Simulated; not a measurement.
**Bi₂O₃: an internal coordinate against the cell**

A grid of calculations on Bi2O3 (P-3m1, No. 164; 5 atoms in the cell), to see where the energy is lowest and how it rises around there.

Method: DFT PBE, scalar-relativistic, plane waves, PAW.

1 further run of the same task is left out (set aside as unsound or not needed).

## Step 1: The system as given

It takes space group P-3m1 (No. 164, trigonal). Conventional cell: a = 3.886 Å, b = 3.886 Å, c = 6.040 Å, α = 90.00°, β = 90.00°, γ = 120.00°. Around Bi (site symmetry 3m) lie 7 O at 2.33 to 2.69 Å. O (site symmetry 3m) has 4 Bi at 2.33 to 2.37 Å as nearest neighbours. O (site symmetry -3m) has 6 Bi at 2.69 Å as nearest neighbours.

Coordinates:

```cif
data_structure
_symmetry_space_group_name_H-M 'P 1'
_symmetry_Int_Tables_number 1
_cell_length_a 3.8865
_cell_length_b 3.8865
_cell_length_c 6.0400
_cell_angle_alpha 90.000
_cell_angle_beta 90.000
_cell_angle_gamma 120.000
_cell_volume 79.01
loop_
_atom_site_label
_atom_site_type_symbol
_atom_site_fract_x
_atom_site_fract_y
_atom_site_fract_z
_atom_site_occupancy
Bi1 Bi 0.66667 0.33333 0.75522 1
Bi2 Bi 0.33333 0.66667 0.24478 1
O1 O 0.66667 0.33333 0.36867 1
O2 O 0.33333 0.66667 0.63133 1
O3 O 0.00000 0.00000 0.00000 1
```

It goes back to an entry of the Materials Project, which need not be the stable form.

It is the result of an earlier relaxation at this level (volume 15.80 Å³/atom; gap on the mesh: 1.24 eV).

## Step 2: Plan of the scan

Atoms count from 1 in the order of the input.

The energy is mapped over a free internal coordinate and the cell.

First coordinate, shift of Bi1 along [0 0 1], its symmetry partners moved as symmetry demands (measured in the relaxed cell): 5 values from −0.28 Å. Second coordinate, c/a of the conventional cell at fixed volume: 5 values from 1.243 to 1.865.

Nothing else is relaxed (all other coordinates fixed). Energies count from the relaxed crystal. Points are written as (first, second).

Of the runs on the grid, 8 are shown in the steps below; the others differ only in the two coordinates.

## Step 3: Grid point (−0.28 Å, 1.865)

Input file input.yaml:

```yaml
crystal:
  lattice:
    - [3.657324536, 0.0, 0.0]
    - [-1.828662268, 3.167335958, 0.0]
    - [0.0, 0.0, 6.8205445271]
  atoms:
    - { symbol: Bi, position: [0.6666666667, 0.3333333333, 0.7088636944] }
    - { symbol: Bi, position: [0.3333333333, 0.6666666667, 0.2911363056] }
    - { symbol: O, position: [0.6666666667, 0.3333333333, 0.3686653869] }
    - { symbol: O, position: [0.3333333333, 0.6666666667, 0.6313346131] }
    - { symbol: O, position: [0.0, 0.0, 0.0] }
basis:
  ecutwfc: 520.0
kpoints:
  mp_grid: { grid: [9, 9, 6] }
hamiltonian:
  xc: pbe
scf:
  occupations: { method: gaussian, width: 0.05 }
output:
  forces: true
  stress: true
  eigenvalues: true
```

The run is started by

```bash
$ dft run input.yaml --threads 1 --pin off --max-ram 2048MiB --backend cpu --events-out ev --progress --plain --runs-dir out
```

Standard output, shortened:

```text
Warning: RAYON_NUM_THREADS=1 ignored (pool sized by the plan → 1); use --threads N
[...]
Pseudopotentials: kind: paw
Pseudopotential: Bi, paw, valence charge 15, recommended cutoff 420 eV (normal), Bi.paw
Pseudopotential: O, paw, valence charge 6, recommended cutoff 420 eV (normal), O.paw
Functional definition: PBE
[...]
Crystal: 5 atoms, lattice volume = 79.009 Å³
Basis set: ecut = 520 eV, 2125 PW (Γ), exchange–correlation on 60×60×108 points (8 copies of the dense FFT grid, shifted against one another)
Bands: 29, of which v1, the nominal top of the filled ones, is band 24 counted from 1 (23 counted from 0)
Symmetry: 12 space group operations
Space group: P-3m1 (ITA 164), of the structure as read, at distance tolerance 4.3e-5 Å
k-points: 62 of 486
[...]
SCF iter   1: F=—  HF=-26491.328737 eV  |F-HF|=—  |Δ(HF+E_count)|=         —  Δρ=4.46e-3  dr2=3.99e-2  ethr=1.77e-3  ⟨swp⟩=6.4  Hψ=7865  notcnv=0
[...]
SCF iter   8: F=-26491.324890 eV  HF=-26491.324890 eV  |F-HF|=1.54e-8  |Δ(HF+E_count)|=   7.11e-8  Δρ=3.23e-6  dr2=9.97e-9  ethr=2.08e-10  ⟨swp⟩=5.1  Hψ=6854  notcnv=0
[...]
SCF converged after 8 iterations
Free energy (F): -26491.324890 eV
[...]
E sigma→0 (E₀):  -26491.324890 eV
Fermi energy:    11.491567 eV
[...]
--- Forces (eV/Å), atoms counted from 1 ---
  atom   1  Bi     0.00000000     0.00000000     5.61936551
  atom   2  Bi    -0.00000000    -0.00000000    -5.61936551
  atom   3  O     -0.00000000    -0.00000000     1.24328485
  atom   4  O     -0.00000000     0.00000000    -1.24328485
  atom   5  O      0.00000000     0.00000000     0.00000000
[...]
--- Stress (GPa, compression-positive) ---
       26.433433      -0.000000      -0.000000
       -0.000000      26.433433       0.000000
       -0.000000      -0.000000      -0.104431
  P = ⅓ Tr σ = 17.5875 GPa (175.875 kbar)
--- Band table (eV; the first three rows and the last of 62) ---
[...]
```

Wall time 8.1 s (1 thread of Arm Neoverse V2, shared host); peak memory 0.43 GiB.

That is 450 meV/atom from the zero.

## Step 4: Point (0.00 Å, 1.865)

input.yaml: that of step 3 with these lines changed.

```diff
@@ -6,4 +6,4 @@
   atoms:
-    - { symbol: Bi, position: [0.6666666667, 0.3333333333, 0.7088636944] }
-    - { symbol: Bi, position: [0.3333333333, 0.6666666667, 0.2911363056] }
+    - { symbol: Bi, position: [0.6666666667, 0.3333333333, 0.7552216642] }
+    - { symbol: Bi, position: [0.3333333333, 0.6666666667, 0.2447783358] }
     - { symbol: O, position: [0.6666666667, 0.3333333333, 0.3686653869] }
```

The run is started by

```bash
$ dft run input.yaml --threads 1 --pin off --max-ram 2048MiB --backend cpu --events-out ev --progress --plain --runs-dir out
```

Standard output, shortened:

```text
Warning: RAYON_NUM_THREADS=1 ignored (pool sized by the plan → 1); use --threads N
[...]
[... 4 set-up lines as earlier in the session ...]
[...]
Crystal: 5 atoms, lattice volume = 79.009 Å³
Basis set: ecut = 520 eV, 2125 PW (Γ), exchange–correlation on 60×60×108 points (8 copies of the dense FFT grid, shifted against one another)
Bands: 29, of which v1, the nominal top of the filled ones, is band 24 counted from 1 (23 counted from 0)
[... 2 set-up lines as earlier in the session ...]
k-points: 62 of 486
[...]
SCF iter   1: F=—  HF=-26493.204408 eV  |F-HF|=—  |Δ(HF+E_count)|=         —  Δρ=3.27e-3  dr2=7.30e-3  ethr=1.77e-3  ⟨swp⟩=6.4  Hψ=8277  notcnv=0
[...]
SCF iter   8: F=-26493.202974 eV  HF=-26493.202974 eV  |F-HF|=1.24e-8  |Δ(HF+E_count)|=   1.63e-7  Δρ=3.82e-6  dr2=8.65e-9  ethr=2.08e-10  ⟨swp⟩=5.2  Hψ=6867  notcnv=0
[...]
SCF converged after 8 iterations
Free energy (F): -26493.202974 eV
[...]
E sigma→0 (E₀):  -26493.202974 eV
Fermi energy:    11.146600 eV
[...]
--- Forces (eV/Å), atoms counted from 1 ---
  atom   1  Bi     0.00000000     0.00000000     0.51964729
  atom   2  Bi     0.00000000    -0.00000000    -0.51964729
  atom   3  O      0.00000000     0.00000000     0.29090806
  atom   4  O      0.00000000     0.00000000    -0.29090806
  atom   5  O      0.00000000    -0.00000000     0.00000000
[...]
--- Stress (GPa, compression-positive) ---
        7.896450       0.000000       0.000000
        0.000000       7.896450      -0.000000
        0.000000      -0.000000      -4.145703
  P = ⅓ Tr σ = 3.8824 GPa (38.824 kbar)
--- Band table (eV; the first three rows and the last of 62) ---
[... band rows left out ...]
[...]
```

Wall time 8.6 s (1 thread of Arm Neoverse V2, shared host); peak memory 0.43 GiB.

On the map this point reads 75 meV/atom.

## Step 5: The run at (0.28 Å, 1.865)

input.yaml: that of step 4 with these lines changed.

```diff
@@ -6,4 +6,4 @@
   atoms:
-    - { symbol: Bi, position: [0.6666666667, 0.3333333333, 0.7552216642] }
-    - { symbol: Bi, position: [0.3333333333, 0.6666666667, 0.2447783358] }
+    - { symbol: Bi, position: [0.6666666667, 0.3333333333, 0.801579634] }
+    - { symbol: Bi, position: [0.3333333333, 0.6666666667, 0.198420366] }
     - { symbol: O, position: [0.6666666667, 0.3333333333, 0.3686653869] }
```

The run is started by

```bash
$ dft run input.yaml --threads 1 --pin off --max-ram 2048MiB --backend cpu --events-out ev --progress --plain --runs-dir out
```

Standard output, shortened:

```text
[...]
SCF converged after 8 iterations
Free energy (F): -26492.157191 eV
[...]
E sigma→0 (E₀):  -26492.157165 eV
Entropy (-TS):   -0.000050 eV (-0.010 meV/atom)
Fermi energy:    10.730145 eV
[...]
--- Forces (eV/Å), atoms counted from 1 ---
  atom   1  Bi     0.00000000     0.00000000    -3.74403283
  atom   2  Bi     0.00000000    -0.00000000     3.74403283
  atom   3  O     -0.00000000     0.00000000    -1.79308088
  atom   4  O     -0.00000000     0.00000000     1.79308088
  atom   5  O      0.00000000     0.00000000     0.00000000
[...]
--- Stress (GPa, compression-positive) ---
        3.551495       0.000000       0.000000
        0.000000       3.551495       0.000000
        0.000000       0.000000      -0.576700
  P = ⅓ Tr σ = 2.1754 GPa (21.754 kbar)
--- Band table (eV; the first three rows and the last of 62) ---
[...]
```

Wall time 8.6 s (1 thread of Arm Neoverse V2, shared host); peak memory 0.43 GiB.

That is 284 meV/atom from the zero.

## Step 6: Grid point (0.28 Å, 1.554)

input.yaml: that of step 5 with these lines changed.

```diff
@@ -2,5 +2,5 @@
   lattice:
-    - [3.657324536, 0.0, 0.0]
-    - [-1.828662268, 3.167335958, 0.0]
-    - [0.0, 0.0, 6.8205445271]
+    - [3.8864779877, 0.0, 0.0]
+    - [-1.9432389938, 3.3657886686, 0.0]
+    - [0.0, 0.0, 6.0399538886]
   atoms:
```

The run is started by

```bash
$ dft run input.yaml --threads 1 --pin off --max-ram 2048MiB --backend cpu --events-out ev --progress --plain --runs-dir out
```

Standard output, shortened:

```text
Warning: RAYON_NUM_THREADS=1 ignored (pool sized by the plan → 1); use --threads N
[...]
[... 4 set-up lines as earlier in the session ...]
[...]
Crystal: 5 atoms, lattice volume = 79.009 Å³
Basis set: ecut = 520 eV, 2141 PW (Γ), exchange–correlation on 60×60×90 points (8 copies of the dense FFT grid, shifted against one another)
Bands: 29, of which v1, the nominal top of the filled ones, is band 24 counted from 1 (23 counted from 0)
[... 2 set-up lines as earlier in the session ...]
k-points: 62 of 486
[...]
SCF iter   1: F=—  HF=-26492.345317 eV  |F-HF|=—  |Δ(HF+E_count)|=         —  Δρ=5.82e-3  dr2=4.09e-2  ethr=1.77e-3  ⟨swp⟩=6.7  Hψ=8332  notcnv=0
[...]
SCF iter   8: F=-26492.339345 eV  HF=-26492.339345 eV  |F-HF|=6.14e-8  |Δ(HF+E_count)|=   6.93e-7  Δρ=6.23e-6  dr2=3.72e-8  ethr=2.08e-10  ⟨swp⟩=6.3  Hψ=8252  notcnv=0
[...]
SCF converged after 8 iterations
Free energy (F): -26492.339345 eV
[...]
E sigma→0 (E₀):  -26492.339345 eV
Fermi energy:    10.833285 eV
[...]
--- Forces (eV/Å), atoms counted from 1 ---
  atom   1  Bi     0.00000000    -0.00000000    -4.13882185
  atom   2  Bi    -0.00000000     0.00000000     4.13882185
  atom   3  O      0.00000000    -0.00000000    -1.17107847
  atom   4  O     -0.00000000     0.00000000     1.17107847
  atom   5  O     -0.00000000    -0.00000000     0.00000000
[...]
--- Stress (GPa, compression-positive) ---
       -1.918066       0.000000       0.000000
        0.000000      -1.918066      -0.000000
        0.000000      -0.000000      -4.587246
  P = ⅓ Tr σ = -2.8078 GPa (-28.078 kbar)
--- Band table (eV; the first three rows and the last of 62) ---
[... band rows left out ...]
[...]
```

Run time: 9.7 s. Hardware: 1 thread of Arm Neoverse V2, shared host; peak memory 0.42 GiB.

Energy on the map's scale: 248 meV/atom.

## Step 7: Point (0.14 Å, 1.554)

input.yaml: that of step 6 with these lines changed.

```diff
@@ -6,4 +6,4 @@
   atoms:
-    - { symbol: Bi, position: [0.6666666667, 0.3333333333, 0.801579634] }
-    - { symbol: Bi, position: [0.3333333333, 0.6666666667, 0.198420366] }
+    - { symbol: Bi, position: [0.6666666667, 0.3333333333, 0.7784006491] }
+    - { symbol: Bi, position: [0.3333333333, 0.6666666667, 0.2215993509] }
     - { symbol: O, position: [0.6666666667, 0.3333333333, 0.3686653869] }
```

The run is started by

```bash
$ dft run input.yaml --threads 1 --pin off --max-ram 2048MiB --backend cpu --events-out ev --progress --plain --runs-dir out
```

Standard output, shortened:

```text
[...]
SCF converged after 8 iterations
Free energy (F): -26493.244617 eV
[...]
E sigma→0 (E₀):  -26493.244617 eV
Fermi energy:    11.011918 eV
[...]
--- Forces (eV/Å), atoms counted from 1 ---
  atom   1  Bi     0.00000000    -0.00000000    -2.28182937
  atom   2  Bi    -0.00000000     0.00000000     2.28182937
  atom   3  O      0.00000000     0.00000000    -0.43360929
  atom   4  O     -0.00000000    -0.00000000     0.43360929
  atom   5  O     -0.00000000    -0.00000000     0.00000000
[...]
--- Stress (GPa, compression-positive) ---
       -2.324640       0.000000       0.000000
        0.000000      -2.324640      -0.000000
        0.000000      -0.000000      -3.888069
  P = ⅓ Tr σ = -2.8458 GPa (-28.458 kbar)
--- Band table (eV; the first three rows and the last of 62) ---
  k-point 0: bands = ["-12.0637", "-12.0216", "-12.0216", "-12.0021", "-11.9853", "-11.9853", "-11.9542", "-11.9542", "-11.9279", "-11.9279", "-7.7866", "-6.3225", "-6.0210", "1.0987", "2.0387", "6.9879", "7.4887", "7.4887", "7.9677", "7.9677", "8.6764", "8.6764", "8.7577", "10.1984", [...]
[...]
```

Wall time 9.5 s (1 thread of Arm Neoverse V2, shared host); peak memory 0.42 GiB.

Energy on the map's scale: 67 meV/atom.

## Step 8: The run at (−0.14 Å, 1.554)

input.yaml: that of step 7 with these lines changed.

```diff
@@ -6,4 +6,4 @@
   atoms:
-    - { symbol: Bi, position: [0.6666666667, 0.3333333333, 0.7784006491] }
-    - { symbol: Bi, position: [0.3333333333, 0.6666666667, 0.2215993509] }
+    - { symbol: Bi, position: [0.6666666667, 0.3333333333, 0.7320426793] }
+    - { symbol: Bi, position: [0.3333333333, 0.6666666667, 0.2679573207] }
     - { symbol: O, position: [0.6666666667, 0.3333333333, 0.3686653869] }
```

The run is started by

```bash
$ dft run input.yaml --threads 1 --pin off --max-ram 2048MiB --backend cpu --events-out ev --progress --plain --runs-dir out
```

Standard output, shortened:

```text
Warning: RAYON_NUM_THREADS=1 ignored (pool sized by the plan → 1); use --threads N
[...]
[... 4 set-up lines as earlier in the session ...]
[...]
Crystal: 5 atoms, lattice volume = 79.009 Å³
Basis set: ecut = 520 eV, 2141 PW (Γ), exchange–correlation on 60×60×90 points (8 copies of the dense FFT grid, shifted against one another)
Bands: 29, of which v1, the nominal top of the filled ones, is band 24 counted from 1 (23 counted from 0)
[... 2 set-up lines as earlier in the session ...]
k-points: 62 of 486
[...]
SCF iter   1: F=—  HF=-26493.179880 eV  |F-HF|=—  |Δ(HF+E_count)|=         —  Δρ=3.92e-3  dr2=6.60e-3  ethr=1.77e-3  ⟨swp⟩=6.6  Hψ=8423  notcnv=0
[...]
SCF iter   7: F=-26493.179762 eV  HF=-26493.179762 eV  |F-HF|=9.49e-8  |Δ(HF+E_count)|=   6.09e-7  Δρ=1.23e-5  dr2=8.89e-8  ethr=2.08e-10  ⟨swp⟩=4.0  Hψ=8207  notcnv=0
[...]
SCF converged after 7 iterations
Free energy (F): -26493.179762 eV
[...]
E sigma→0 (E₀):  -26493.179762 eV
Fermi energy:    11.506393 eV
[...]
--- Forces (eV/Å), atoms counted from 1 ---
  atom   1  Bi     0.00000000     0.00000000     2.97851515
  atom   2  Bi    -0.00000000    -0.00000000    -2.97851515
  atom   3  O      0.00000000     0.00000000    -0.18663734
  atom   4  O     -0.00000000     0.00000000     0.18663734
  atom   5  O     -0.00000000    -0.00000000     0.00000000
[...]
--- Stress (GPa, compression-positive) ---
        4.882018       0.000000       0.000000
        0.000000       4.882018      -0.000000
        0.000000      -0.000000       8.399810
  P = ⅓ Tr σ = 6.0546 GPa (60.546 kbar)
--- Band table (eV; the first three rows and the last of 62) ---
[... band rows left out ...]
[...]
```

It took 8.3 s on 1 thread of Arm Neoverse V2, shared host; peak memory 0.42 GiB.

On the map this point reads 79 meV/atom.

## Step 9: Grid point (0.14 Å, 1.865)

Input file input.yaml:

```yaml
crystal:
  lattice:
    - [3.657324536, 0.0, 0.0]
    - [-1.828662268, 3.167335958, 0.0]
    - [0.0, 0.0, 6.8205445271]
  atoms:
    - { symbol: Bi, position: [0.6666666667, 0.3333333333, 0.7784006491] }
    - { symbol: Bi, position: [0.3333333333, 0.6666666667, 0.2215993509] }
    - { symbol: O, position: [0.6666666667, 0.3333333333, 0.3686653869] }
    - { symbol: O, position: [0.3333333333, 0.6666666667, 0.6313346131] }
    - { symbol: O, position: [0.0, 0.0, 0.0] }
basis:
  ecutwfc: 520.0
kpoints:
  mp_grid: { grid: [9, 9, 6] }
hamiltonian:
  xc: pbe
scf:
  occupations: { method: gaussian, width: 0.05 }
output:
  forces: true
  stress: true
  eigenvalues: true
```

The run is started by

```bash
$ dft run input.yaml --threads 1 --pin off --max-ram 2048MiB --backend cpu --events-out ev --progress --plain --runs-dir out
```

Standard output, shortened:

```text
[...]
SCF converged after 8 iterations
Free energy (F): -26493.015447 eV
[...]
E sigma→0 (E₀):  -26493.015447 eV
Fermi energy:    11.092106 eV
[...]
--- Forces (eV/Å), atoms counted from 1 ---
  atom   1  Bi     0.00000000    -0.00000000    -1.67578346
  atom   2  Bi     0.00000000     0.00000000     1.67578346
  atom   3  O      0.00000000    -0.00000000    -0.73869368
  atom   4  O      0.00000000     0.00000000     0.73869368
  atom   5  O      0.00000000    -0.00000000     0.00000000
[...]
--- Stress (GPa, compression-positive) ---
        3.668514       0.000000       0.000000
        0.000000       3.668514       0.000000
        0.000000       0.000000      -2.391307
  P = ⅓ Tr σ = 1.6486 GPa (16.486 kbar)
--- Band table (eV; the first three rows and the last of 62) ---
  k-point 0: bands = ["-11.9926", "-11.9817", "-11.9401", "-11.9401", "-11.9379", "-11.9379", "-11.8989", "-11.8989", "-11.8728", "-11.8728", "-7.8746", "-6.6029", "-6.5934", "1.0333", "2.0398", "7.6941", "7.8694", "7.8694", "8.0613", "8.0613", "8.5648", "8.6362", "8.6362", "10.6375", [...]
[...]
```

It took 8.5 s on 1 thread of Arm Neoverse V2, shared host; peak memory 0.43 GiB.

Energy on the map's scale: 112 meV/atom.

## Step 10: Grid point (−0.14 Å, 1.865)

input.yaml: that of step 9 with these lines changed.

```diff
@@ -6,4 +6,4 @@
   atoms:
-    - { symbol: Bi, position: [0.6666666667, 0.3333333333, 0.7784006491] }
-    - { symbol: Bi, position: [0.3333333333, 0.6666666667, 0.2215993509] }
+    - { symbol: Bi, position: [0.6666666667, 0.3333333333, 0.7320426793] }
+    - { symbol: Bi, position: [0.3333333333, 0.6666666667, 0.2679573207] }
     - { symbol: O, position: [0.6666666667, 0.3333333333, 0.3686653869] }
```

The run is started by

```bash
$ dft run input.yaml --threads 1 --pin off --max-ram 2048MiB --backend cpu --events-out ev --progress --plain --runs-dir out
```

Standard output, shortened:

```text
[...]
SCF converged after 7 iterations
Free energy (F): -26492.665278 eV
[...]
E sigma→0 (E₀):  -26492.665278 eV
Fermi energy:    11.322144 eV
[...]
--- Forces (eV/Å), atoms counted from 1 ---
  atom   1  Bi     0.00000000     0.00000000     2.92062050
  atom   2  Bi    -0.00000000     0.00000000    -2.92062050
  atom   3  O     -0.00000000    -0.00000000     1.06232669
  atom   4  O      0.00000000     0.00000000    -1.06232669
  atom   5  O      0.00000000    -0.00000000     0.00000000
[...]
--- Stress (GPa, compression-positive) ---
       15.761763       0.000000       0.000000
        0.000000      15.761763      -0.000000
       -0.000000      -0.000000      -4.239122
  P = ⅓ Tr σ = 9.0948 GPa (90.948 kbar)
--- Band table (eV; the first three rows and the last of 62) ---
[...]
```

Run time: 7.7 s. Hardware: 1 thread of Arm Neoverse V2, shared host; peak memory 0.43 GiB.

Energy on the map's scale: 182 meV/atom.

## Step 11: Energy over the grid

25 points were computed. Energies in meV/atom, from the relaxed crystal:

| c/a of the conventional cell at fixed volume ↓, shift of Bi1 along [0 0 1], its symmetry partners moved alike (measured in the relaxed cell) (Å) → | −0.28 | −0.14 | 0.00 | 0.14 | 0.28 |
| --- | --- | --- | --- | --- | --- |
| 1.865 | 450 | 182 | 75 | 112 | 284 |
| 1.710 | 347 | 98 | 21 | 84 | 265 |
| 1.554 | 353 | 79 | 0 | 67 | 248 |
| 1.399 | 523 | 161 | 32 | 70 | 232 |
| 1.243 | 982 | 422 | 173 | 133 | 239 |

The band gap on the k-mesh (eV) at each point:

```csv
"c/a of the conventional cell at fixed volume ↓, shift of Bi1 along [0 0 1], its symmetry partners moved alike (measured in the relaxed cell) (Å) →",−0.28,−0.14,0.00,0.14,0.28
1.865,1.29,1.30,0.98,0.82,0.13
1.710,1.32,1.45,1.14,0.95,0.54
1.554,1.24,1.37,1.24,0.95,0.70
1.399,1.08,1.22,1.18,0.99,0.76
1.243,1.00,1.14,1.18,1.10,0.92
```

## Step 12: Results

| quantity | value |
| --- | --- |
| lowest point | (0.00 Å, 1.554), 0 meV/atom |
| highest computed point | (−0.28 Å, 1.243), 982 meV/atom above the lowest |
| band gap on the k-mesh (eV) | 0.13 at (0.28 Å, 1.865) to 1.45 at (−0.14 Å, 1.710); 1.24 at the lowest point |
| time for all points | 3.8 min on 1 thread, shared host |

**Reading.** The lowest computed point is at (0.00 Å, 1.554), which is the relaxed crystal itself. The grid shows no other well, apart from its symmetry copies. The highest computed point, (−0.28 Å, 1.243), lies 982 meV/atom above the lowest. Round the minimum the valley is somewhat tilted: raising the first coordinate shifts the best value of the second coordinate downwards (coupling k₁₂/√(k₁₁k₂₂) about 0.2). With the other coordinates free, the energies away from the reference would be the same or lower. Spin-orbit coupling is left out, which matters for the bands of Bi.

These are semilocal Kohn-Sham gaps, which aren't the measured quantity. Such gaps usually fall short of the measured ones; spin-orbit coupling, left out here, narrows gaps with Bi, so the two errors partly cancel.
